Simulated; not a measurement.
# Nb (Im-3m): notebook

Aim: see how the results for Nb move with the level of theory and the settings. Levels: PBE, PBE+D3(BJ). Tasks: single point, relaxation of cell and atoms.

All numbers are computed with an electronic-structure code; they aren't measurements. Logs are shortened: lines on timing, memory, paths and dates and some standing lists are left out, and cuts for length are marked.

## (1) The structure

The structure is cubic, space group Im-3m (No. 229). The conventional cell has a = 3.328 Å, b = 3.328 Å, c = 3.328 Å, α = 90.00°, β = 90.00°, γ = 90.00°. Nb (site symmetry m-3m) has 8 Nb at 2.88 Å as nearest neighbours.

## (2) Single point, PBE

Input file input.yaml:

```yaml
crystal:
  lattice:
    - [-1.66395, 1.66395, 1.66395]
    - [1.66395, -1.66395, 1.66395]
    - [1.66395, 1.66395, -1.66395]
  atoms:
    - { symbol: Nb, position: [0.0, 0.0, 0.0] }
kpoints:
  mp_grid: { grid: [6, 6, 6] }
scf:
  occupations: { method: fermi_dirac, width: 0.06 }
hamiltonian:
  xc: pbe
  pseudopotentials: { kind: all_electron, lapw: { basis_error: 0.004 } }
output:
  forces: true
  stress: true
  eigenvalues: true
```

Potentials or basis: all-electron LAPW, scalar-relativistic.

On the command line:

```console
> dft run input.yaml --threads 1 --pin off --max-ram 3072MiB --backend cpu --events-out ev --progress --plain --runs-dir out
```

What it wrote:

```text
Warning: RAYON_NUM_THREADS=1 ignored (pool sized by the plan → 1); use --threads N
LAPW: plane waves up to 6.980 Å⁻¹, error target 4.0e-3 eV per atom; small_component_spin mean_spin; Nb in spheres of 1.441 Å, 23 of its electrons in bands, Dirac shells [] (how accurate: hamiltonian.pseudopotentials.lapw.basis_error, Limitations)
Engine: dft, aarch64-unknown-linux-gnu
Pseudopotentials: kind: all_electron
Pseudopotential: Nb, LAPW, valence charge 23, lapw/all_electron/scalar/gaussian/Nb, Koelling and Harmon's equation, gaussian nucleus
Functional definition: PBE
  parameter kappa = 0.804
  parameter beta = 0.06672455060314922
  exchange = pbe_x(kappa = kappa, mu = beta*pi^2/3)
  correlation = pbe_c(beta = beta)
Crystal: 1 atoms, lattice volume = 18.428 Å³
Basis set: ecut = 185.59856106637562 eV, 87 PW (Γ), exchange–correlation at level 2
Bands: 16, of which v1, the nominal top of the filled ones, is band 12 counted from 1 (11 counted from 0)
Symmetry: 48 space group operations
Space group: Im-3m (ITA 229), of the structure as read, at distance tolerance 2.6e-5 Å
k-points: 16 of 216
Non-local potential: Nb, projectors of the file, none
Initial density: superposition of atomic densities (chi_scale 0.1, normalization cell)
Initial wavefunctions: plane waves of lowest kinetic energy (no species holds an atomic orbital)
Functional: x = pbe(κ = 0.804, μ = 0.2195149727645171), c = pbe(β = 0.06672455060314922)
iter 1 solved again at ethr=8.60e-4 eV; its pass at ethr=1.00e-1 eV (dr2=1.98e-1 eV) is discarded
SCF iter   1: F=—  HF=-103946.116729 eV  |F-HF|=—  |Δ(HF+E_count)|=         —  Δρ=3.95e-2  dr2=1.99e-1  ethr=8.60e-4  ⟨swp⟩=2.5  Hψ=1688  notcnv=0
preconditioner: auto → Kerker (q_TF=auto, 2.831 Å⁻¹)  [metal: Δε(μ)=0.110 eV  Ē_g=7.703 eV  σ=0.060 eV  W_gap=0.43  n_scr=12 (ndim 8)  ℏωp=19.3 eV  f_vac=0.000  D(μ)=2.86/eV (n_scr^D=42)]
SCF iter   2: F=—  HF=-103945.716509 eV  |F-HF|=—  |Δ(HF+E_count)|=   4.00e-1  Δρ=1.69e-2  dr2=4.10e-2  ethr=8.60e-4  ⟨swp⟩=2.0  Hψ=800  notcnv=0
preconditioner: auto → none  [insulator: Δε(μ)=0.258 eV  Ē_g=7.477 eV  σ=0.060 eV  W_gap=0.76  n_scr=12 (ndim 8)  ℏωp=19.3 eV  f_vac=0.000  D(μ)=1.10/eV (n_scr^D=12)  ε∞_Penn≈7.7]
SCF iter   3: F=—  HF=-103945.703512 eV  |F-HF|=—  |Δ(HF+E_count)|=   1.30e-2  Δρ=6.21e-3  dr2=5.83e-3  ethr=1.78e-4  ⟨swp⟩=2.0  Hψ=731  notcnv=0
iter 4 solved again at ethr=1.74e-7 eV; its pass at ethr=2.53e-5 eV (dr2=4.00e-5 eV) is discarded
SCF iter   4: F=—  HF=-103945.703960 eV  |F-HF|=—  |Δ(HF+E_count)|=   4.48e-4  Δρ=5.24e-4  dr2=3.97e-5  ethr=1.74e-7  ⟨swp⟩=2.1  Hψ=1244  notcnv=0
SCF iter   5: F=—  HF=-103945.703944 eV  |F-HF|=—  |Δ(HF+E_count)|=   1.63e-5  Δρ=5.56e-5  dr2=3.06e-7  ethr=1.73e-7  ⟨swp⟩=2.0  Hψ=733  notcnv=0
SCF iter   6: F=-103945.703944 eV  HF=-103945.703944 eV  |F-HF|=3.99e-9  |Δ(HF+E_count)|=   4.84e-8  Δρ=5.08e-6  dr2=2.99e-9  ethr=1.33e-9  ⟨swp⟩=3.0  Hψ=756  notcnv=0
SCF 1 converged in 6 iterations: F = -103945.703944 eV  dr2 = 2.99e-9
SCF converged after 6 iterations
Free energy (F): -103945.703944 eV
Harris-Foulkes:  -103945.703944 eV  (|F-HF|=3.99e-9)
Internal energy: -103945.690554 eV  (E = F + TS)
E sigma→0 (E₀):  -103945.697249 eV
Entropy (-TS):   -0.013390 eV (-13.390 meV/atom)
Fermi energy:    19.513968 eV
--- Per-component energies (eV) ---
  E_band       = -1771.363660
  E_kinetic    = 107538.693862
  E_xc         = -3239.952464
  E_electrostatic = -208244.431952  (all electrons and nuclei)
  E_smearing   = -0.013390  (= −TS)
  E_closure    = 0.000000  (closes the sum)
  E_atoms      = -103935.548123  (free atoms, spherical and without spin; not in F)
  Σ components = -103945.703944   (vs F -103945.703944, Δ=0.00e0)
  Basis errors (estimates in eV, not in F): energy 9.3e-4 per atom: plane waves 8.1e-4 (4.3e-4 summed), levels above the bands 1.9e-65, relativity 3.9e-8, radial functions 1.1e-4, core shells 2.9e-6; eigenvalues (radial functions only) 7.6e-6; not estimated: angular momenta, meshes, grids; target (lapw.basis_error) 4.0e-3; muffin-tin radii Nb 1.441 Å
--- Forces (eV/Å), atoms counted from 1 ---
  atom   1  Nb     0.00000000    -0.00000000    -0.00000000
  max |Σ_I F_I| component: 4.93e-31 eV/Å
--- Stress (GPa, compression-positive) ---
       -5.155649      -0.000000      -0.000000
       -0.000000      -5.155649       0.000000
       -0.000000       0.000000      -5.155649
  P = ⅓ Tr σ = -5.1556 GPa (-51.556 kbar)
--- Band table (eV; the first three rows and the last of 16) ---
  k-point 0: bands = ["-172.6132", "-172.6132", "-172.5947", "-172.5947", "-172.5947", "-34.8628", "-10.2265", "-10.2265", "-10.2265", "13.5519", "19.8358", "19.8358", "19.8358", "22.6688", "22.6688", "33.4874"]
  k-point 1: bands = ["-172.6132", "-172.6132", "-172.5947", "-172.5947", "-172.5947", "-34.8072", "-10.5626", "-10.3300", "-10.2292", "14.5730", "19.2412", "19.5754", "20.8778", "22.1034", "22.7038", "34.0424"]
  k-point 2: bands = ["-172.6132", "-172.6132", "-172.5947", "-172.5947", "-172.5947", "-34.6941", "-11.1969", "-10.5311", "-10.2349", "15.9222", "18.2719", "19.8119", "22.4783", "23.0241", "23.5826", "32.3883"]
  k-point 15: bands = ["-172.6132", "-172.6132", "-172.5947", "-172.5947", "-172.5947", "-34.4779", "-11.0987", "-11.0987", "-11.0987", "15.8419", "15.8419", "24.9315", "24.9315", "24.9315", "28.3040", "28.3040"]
```

Run time: 2.4 s. Hardware: 1 thread of Arm Neoverse N1, shared host; peak memory 0.2 GiB.

Results:

* Free energy: -103945.7039 eV
* Pressure: -5.2 GPa
* Band gap on the k mesh: none (metal or under the smearing width)

Caveat: the k mesh is coarse (spacing up to 0.45 Å⁻¹), so the values aren't converged; the k mesh is thin for a metal, which can move the energy by tens of meV per atom.

## (3) Single point, PBE

Input file input.yaml:

```yaml
crystal:
  lattice:
    - [-1.66395, 1.66395, 1.66395]
    - [1.66395, -1.66395, 1.66395]
    - [1.66395, 1.66395, -1.66395]
  atoms:
    - { symbol: Nb, position: [0.0, 0.0, 0.0] }
kpoints:
  mp_grid: { grid: [11, 11, 11] }
scf:
  occupations: { method: gaussian, width: 0.026 }
hamiltonian:
  xc: pbe
  pseudopotentials: { kind: all_electron, lapw: { basis_error: 0.001 } }
output:
  forces: true
  stress: true
  eigenvalues: true
```

Potentials or basis: all-electron LAPW, scalar-relativistic.

On the command line:

```console
> dft run input.yaml --threads 1 --pin off --max-ram 3072MiB --backend cpu --events-out ev --progress --plain --runs-dir out
```

What it wrote:

```text
Warning: RAYON_NUM_THREADS=1 ignored (pool sized by the plan → 1); use --threads N
LAPW: plane waves up to 7.546 Å⁻¹, error target 1.0e-3 eV per atom; small_component_spin mean_spin; Nb in spheres of 1.441 Å, 29 of its electrons in bands, Dirac shells [] (how accurate: hamiltonian.pseudopotentials.lapw.basis_error, Limitations)
Engine: dft, aarch64-unknown-linux-gnu
Pseudopotentials: kind: all_electron
Pseudopotential: Nb, LAPW, valence charge 29, lapw/all_electron/scalar/gaussian/Nb, Koelling and Harmon's equation, gaussian nucleus
Functional definition: PBE
  parameter kappa = 0.804
  parameter beta = 0.06672455060314922
  exchange = pbe_x(kappa = kappa, mu = beta*pi^2/3)
  correlation = pbe_c(beta = beta)
Crystal: 1 atoms, lattice volume = 18.428 Å³
Basis set: ecut = 216.95130980443867 eV, 135 PW (Γ), exchange–correlation at level 2
Bands: 19, of which v1, the nominal top of the filled ones, is band 15 counted from 1 (14 counted from 0)
Symmetry: 48 space group operations
Space group: Im-3m (ITA 229), of the structure as read, at distance tolerance 2.6e-5 Å
k-points: 56 of 1331
Non-local potential: Nb, projectors of the file, none
Initial density: superposition of atomic densities (chi_scale 0.1, normalization cell)
Initial wavefunctions: plane waves of lowest kinetic energy (no species holds an atomic orbital)
Functional: x = pbe(κ = 0.804, μ = 0.2195149727645171), c = pbe(β = 0.06672455060314922)
iter 1 solved again at ethr=8.18e-4 eV; its pass at ethr=1.00e-1 eV (dr2=2.37e-1 eV) is discarded
SCF iter   1: F=—  HF=-103946.176472 eV  |F-HF|=—  |Δ(HF+E_count)|=         —  Δρ=4.25e-2  dr2=2.38e-1  ethr=8.18e-4  ⟨swp⟩=2.6  Hψ=6541  notcnv=0
preconditioner: auto → none  [insulator: Δε(μ)=0.110 eV  Ē_g=7.725 eV  σ=0.026 eV  W_gap=0.94  n_scr=12 (ndim 8)  ℏωp=19.3 eV  f_vac=0.000  D(μ)=0.25/eV (n_scr^D=0)  ε∞_Penn≈7.3]
iter 2 solved again at ethr=4.38e-5 eV; its pass at ethr=8.18e-4 eV (dr2=1.27e-2 eV) is discarded
SCF iter   2: F=—  HF=-103945.716339 eV  |F-HF|=—  |Δ(HF+E_count)|=   4.60e-1  Δρ=1.09e-2  dr2=1.27e-2  ethr=4.38e-5  ⟨swp⟩=2.0  Hψ=5452  notcnv=0
SCF iter   3: F=—  HF=-103945.708235 eV  |F-HF|=—  |Δ(HF+E_count)|=         —  Δρ=3.85e-3  dr2=1.45e-3  ethr=4.38e-5  ⟨swp⟩=2.0  Hψ=3107  notcnv=0
the basis was enlarged: its passes take 266.9 KiB over the memory plan, 1 of 1 planned eigensolver slots
SCF iter   4: F=—  HF=-103945.708386 eV  |F-HF|=—  |Δ(HF+E_count)|=   1.52e-4  Δρ=4.69e-4  dr2=1.77e-5  ethr=5.01e-6  ⟨swp⟩=2.0  Hψ=3047  notcnv=0
SCF iter   5: F=—  HF=-103945.708407 eV  |F-HF|=—  |Δ(HF+E_count)|=   2.09e-5  Δρ=5.09e-5  dr2=2.53e-7  ethr=6.11e-8  ⟨swp⟩=2.0  Hψ=3047  notcnv=0
SCF iter   6: F=-103945.708407 eV  HF=-103945.708407 eV  |F-HF|=6.11e-10  |Δ(HF+E_count)|=   2.81e-7  Δρ=9.94e-7  dr2=8.41e-11  ethr=8.71e-10  ⟨swp⟩=2.2  Hψ=3057  notcnv=0
SCF 1 converged in 6 iterations: F = -103945.708407 eV  dr2 = 8.41e-11
SCF converged after 6 iterations
Free energy (F): -103945.708407 eV
Harris-Foulkes:  -103945.708407 eV  (|F-HF|=6.11e-10)
Internal energy: -103945.707513 eV  (E = F + TS)
E sigma→0 (E₀):  -103945.707960 eV
Entropy (-TS):   -0.000894 eV (-0.894 meV/atom)
Fermi energy:    19.343686 eV
--- Per-component energies (eV) ---
  E_band       = -3712.304142
  E_kinetic    = 107539.978470
  E_xc         = -3239.812903
  E_electrostatic = -208245.873080  (all electrons and nuclei)
  E_smearing   = -0.000894  (= −TS)
  E_closure    = 0.000000  (closes the sum)
  E_atoms      = -103935.548123  (free atoms, spherical and without spin; not in F)
  Σ components = -103945.708407   (vs F -103945.708407, Δ=0.00e0)
  Basis errors (estimates in eV, not in F): energy 2.3e-4 per atom: plane waves 1.9e-4 (1.0e-4 summed), levels above the bands 0.0e0, relativity 6.3e-8, radial functions 3.9e-5, core shells 9.4e-8; eigenvalues (radial functions only) 2.9e-6; not estimated: angular momenta, meshes, grids; target (lapw.basis_error) 1.0e-3; muffin-tin radii Nb 1.441 Å
--- Forces (eV/Å), atoms counted from 1 ---
  atom   1  Nb     0.00000000    -0.00000000    -0.00000000
  max |Σ_I F_I| component: 1.77e-31 eV/Å
--- Stress (GPa, compression-positive) ---
       -1.743349       0.000000       0.000000
        0.000000      -1.743349       0.000000
        0.000000       0.000000      -1.743349
  P = ⅓ Tr σ = -1.7433 GPa (-17.433 kbar)
--- Band table (eV; the first three rows and the last of 56) ---
  k-point 0: bands = ["-323.1316", "-323.1316", "-323.1316", "-172.7215", "-172.7215", "-172.7070", "-172.7070", "-172.7070", "-34.9766", "-10.3333", "-10.3333", "-10.3333", "13.5459", "19.7730", "19.7730", "19.7730", "22.6081", "22.6081", "33.4867"]
  k-point 1: bands = ["-323.1316", "-323.1316", "-323.1316", "-172.7215", "-172.7215", "-172.7070", "-172.7070", "-172.7070", "-34.9591", "-10.4407", "-10.3661", "-10.3341", "13.8731", "19.5751", "19.7180", "20.0885", "22.3297", "22.6112", "33.7383"]
  k-point 2: bands = ["-323.1316", "-323.1316", "-323.1316", "-172.7215", "-172.7215", "-172.7070", "-172.7070", "-172.7070", "-34.9119", "-10.7221", "-10.4534", "-10.3363", "14.7304", "19.0917", "19.4663", "21.0027", "22.0250", "22.6567", "34.0375"]
  k-point 55: bands = ["-323.1316", "-323.1316", "-323.1316", "-172.7215", "-172.7215", "-172.7069", "-172.7069", "-172.7069", "-34.6004", "-11.2022", "-11.1825", "-11.1825", "15.9046", "15.9551", "24.2628", "24.2628", "24.6948", "27.8489", "29.0544"]
```

It took 7.3 s on 1 thread of Arm Neoverse N1, shared host; peak memory 0.24 GiB.

What came out:

* Free energy: -103945.7084 eV
* Pressure: -1.7 GPa
* Band gap on the k mesh: none (metal or under the smearing width)

Levels at points of the mesh, in eV from the Fermi level:
| k point | band 11 | band 12 | band 13 | band 14 | band 15 | band 16 | band 17 | band 18 |
| --- | --- | --- | --- | --- | --- | --- | --- | --- |
| (0.00, 0.00, 0.00) | -29.68 | -29.68 | -5.80 | 0.43 | 0.43 | 0.43 | 3.26 | 3.26 |

## (4) Single point, PBE

Edit input.yaml of step 3 so:

```diff
@@ -10,3 +10,3 @@
 scf:
-  occupations: { method: gaussian, width: 0.026 }
+  occupations: { method: gaussian, width: 0.022 }
 hamiltonian:
```

Potentials or basis: all-electron LAPW, scalar-relativistic.

On the command line:

```console
> dft run input.yaml --threads 1 --pin off --max-ram 3072MiB --backend cpu --events-out ev --progress --plain --runs-dir out
```

What it wrote:

```text
Warning: RAYON_NUM_THREADS=1 ignored (pool sized by the plan → 1); use --threads N
LAPW: plane waves up to 7.546 Å⁻¹, error target 1.0e-3 eV per atom; small_component_spin mean_spin; Nb in spheres of 1.441 Å, 29 of its electrons in bands, Dirac shells [] (how accurate: hamiltonian.pseudopotentials.lapw.basis_error, Limitations)
Engine: dft, aarch64-unknown-linux-gnu
Pseudopotentials: kind: all_electron
Pseudopotential: Nb, LAPW, valence charge 29, lapw/all_electron/scalar/gaussian/Nb, Koelling and Harmon's equation, gaussian nucleus
Functional definition: PBE
  parameter kappa = 0.804
  parameter beta = 0.06672455060314922
  exchange = pbe_x(kappa = kappa, mu = beta*pi^2/3)
  correlation = pbe_c(beta = beta)
Crystal: 1 atoms, lattice volume = 18.428 Å³
[... 35 lines left out ...]
  Σ components = -103945.708277   (vs F -103945.708277, Δ=0.00e0)
  Basis errors (estimates in eV, not in F): energy 2.3e-4 per atom: plane waves 1.9e-4 (1.0e-4 summed), levels above the bands 0.0e0, relativity 6.3e-8, radial functions 3.9e-5, core shells 9.4e-8; eigenvalues (radial functions only) 2.9e-6; not estimated: angular momenta, meshes, grids; target (lapw.basis_error) 1.0e-3; muffin-tin radii Nb 1.441 Å
--- Forces (eV/Å), atoms counted from 1 ---
  atom   1  Nb    -0.00000000     0.00000000    -0.00000000
  max |Σ_I F_I| component: 4.11e-31 eV/Å
--- Stress (GPa, compression-positive) ---
       -1.742298      -0.000000       0.000000
       -0.000000      -1.742298       0.000000
        0.000000       0.000000      -1.742298
  P = ⅓ Tr σ = -1.7423 GPa (-17.423 kbar)
--- Band table (eV; the first three rows and the last of 56) ---
  k-point 0: bands = ["-323.1316", "-323.1316", "-323.1316", "-172.7215", "-172.7215", "-172.7070", "-172.7070", "-172.7070", "-34.9766", "-10.3333", "-10.3333", "-10.3333", "13.5459", "19.7730", "19.7730", "19.7730", "22.6081", "22.6081", "33.4867"]
  k-point 1: bands = ["-323.1316", "-323.1316", "-323.1316", "-172.7215", "-172.7215", "-172.7070", "-172.7070", "-172.7070", "-34.9591", "-10.4407", "-10.3662", "-10.3341", "13.8731", "19.5751", "19.7180", "20.0885", "22.3297", "22.6112", "33.7383"]
  k-point 2: bands = ["-323.1316", "-323.1316", "-323.1316", "-172.7215", "-172.7215", "-172.7070", "-172.7070", "-172.7070", "-34.9119", "-10.7222", "-10.4534", "-10.3364", "14.7304", "19.0917", "19.4663", "21.0027", "22.0250", "22.6567", "34.0375"]
  k-point 55: bands = ["-323.1316", "-323.1316", "-323.1316", "-172.7215", "-172.7215", "-172.7070", "-172.7070", "-172.7070", "-34.6004", "-11.2022", "-11.1825", "-11.1825", "15.9046", "15.9551", "24.2628", "24.2628", "24.6948", "27.8489", "29.0544"]
```

Wall time 7.1 s (1 thread of Arm Neoverse N1, shared host); peak memory 0.24 GiB.

What came out:

```
Free energy            : -103945.7083 eV
Pressure               : -1.7 GPa
Band gap on the k mesh : none (metal or under the smearing width)
```

(Continued in part 2 of 2.)
